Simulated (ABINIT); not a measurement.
InTe:

```xyz
2
Lattice="0.0000 3.0800 3.0800 3.0800 0.0000 3.0800 3.0800 3.0800 0.0000" Properties=species:S:1:pos:R:3 pbc="T T T"
Te    3.0800    3.0800    3.0800
In    0.0000    0.0000    0.0000
```

Base run:

| Item | Value |
| --- | --- |
| Program | ABINIT 10.8.3 (patched build) |
| Functional | WC |
| Potentials or basis | JTH PAW PBE v2.0 |
| Cutoff | 599 eV |
| k mesh | 8 × 8 × 8 |
| Occupations | fermi-dirac, width 0.05 eV |
| Spin | no spin polarisation |

Its results: band gap on the k mesh none (metal or under the smearing width); pressure 0.2 GPa.

**Question.** After a change of settings the same cell gave: band gap on the k mesh none (metal or under the smearing width); pressure 2.9 GPa. Which change was it?
A. functional from WC to PW91
B. functional from WC to AM05; spin from no spin polarisation to spin-orbit coupling, no magnetisation
C. functional from WC to PBEsol; k mesh from 8 × 8 × 8 to 3 × 3 × 3
D. functional from WC to PBEsol; k mesh from 8 × 8 × 8 to 5 × 5 × 5

**Answer.** A.

PW91 binds less tightly than WC, so the same cell stands under more pressure.

Caveats: the PAW data sets were made with another functional, which shifts forces and pressure a little; spin-orbit coupling is left out, which moves the levels of the heavy elements.

Timing: 7 timed runs behind this (inputs of 2 atoms) took 11 s to 7.5 min of wall time each (median 84 s), on one thread of Arm Neoverse V1. Among them: PBE single point, 11 s; PBEsol single point (2 runs), 11 to 16 s each; PW91 band structure, 2.1 min; AM05 band structure with spin-orbit coupling, 6.7 min. This isn't a like-for-like benchmark. The hosts were shared with other jobs, which can slow a run.
